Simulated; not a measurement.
**Li16Nb2N8O, one structure, two calculations**

Cell: a computed structure from the Materials Project (it need not be an observed phase).

```
Li Nb N O
1.0
     3.00326    1.73393    8.51953
    -3.00326    1.73393    8.51953
     0.00000   -3.46786    8.51953
Li Nb N O
16 2 8 1
Direct
  0.58280 0.58280 0.58280
  0.41720 0.41720 0.41720
  0.92229 0.92229 0.92229
  0.07772 0.07772 0.07772
  0.31672 0.66765 0.94434
  0.94434 0.31672 0.66765
  0.66765 0.94434 0.31672
  0.68329 0.33236 0.05566
  0.05566 0.68329 0.33236
  0.33236 0.05566 0.68329
  0.16843 0.82732 0.57907
  0.17269 0.42093 0.83157
  0.42093 0.83157 0.17269
  0.83157 0.17269 0.42093
  0.82732 0.57907 0.16843
  0.57907 0.16843 0.82732
  0.24938 0.24938 0.24938
  0.75062 0.75062 0.75062
  0.32671 0.32671 0.32671
  0.67329 0.67329 0.67329
  0.91174 0.22582 0.53604
  0.53604 0.91174 0.22582
  0.22582 0.53604 0.91174
  0.08826 0.77418 0.46396
  0.46396 0.08826 0.77418
  0.77418 0.46396 0.08826
  0.00000 0.00000 0.00000
```

Atom numbers follow the list; atoms alike are taken as one site, whose name carries the number of the first.

First run. All values are calculated (DFT, PBE, plane waves and PAW, scalar-relativistic, 420 eV cutoff, Γ-centred 5×5×5 k-points, Fermi–Dirac smearing 0.02 eV), not measured.

```csv
site,atom,V_zz (10²¹ V/m²),η
Li1,1,0.10,0.00
Li3,3,-0.060,0.00
Li5,5,-0.12,0.79
Li11,11,0.15,0.87
Nb,17,1.06,0.00
N19,19,-1.26,0.00
N21,21,-1.91,0.34
O,27,-0.81,0.00
```

Second run. The same atoms and settings, except that the functional is r2SCAN and the cutoff is 500 eV.

(1) Given the first result, estimate the second.

Answers

(1) 

```
site  atom    V_zz     η  change of V_zz
 Li1     1    0.11  0.00           +0.01
 Li3     3  -0.061  0.00            0.00
 Li5     5   -0.13  0.78           -0.01
Li11    11    0.16  0.86           +0.01
  Nb    17    1.11  0.00           +0.05
 N19    19   -1.19  0.00           +0.07
 N21    21   -1.89  0.36           +0.02
   O    27   -0.82  0.00           -0.01
```

The largest change of V_zz is on N19, from -1.26 to -1.19. In per cent, |V_zz| changes by +6 on Nb, -5 to -1 on N, +1 on O (all sites that start above 0.5).

Without spin–orbit coupling (the program notes it for Nb) the gradients can shift by some per cent, and by up to a factor of two, as the program warns. With these PAW files V_zz is typically within 2 to 3 % of all-electron values, but misses above 10 % occur on Li.
For the first run: The largest force is 0.3 eV/Å, so the atoms aren't at the calculated equilibrium and relaxing them would move these values.
For the second run: The largest force is 0.5 eV/Å, so the atoms aren't at the calculated equilibrium and relaxing them would move these values.

Of two timed runs behind this (inputs of 27 atoms), the shorter took 58 s of wall time and the longer 2.3 min, on one thread of Arm Neoverse V1. Launch command: `dft run input.yaml --threads 1 --pin off --max-ram 2560MiB --backend cpu --events-out ev --progress --plain --runs-dir out`. The hosts were shared with other jobs. The program was a development build.
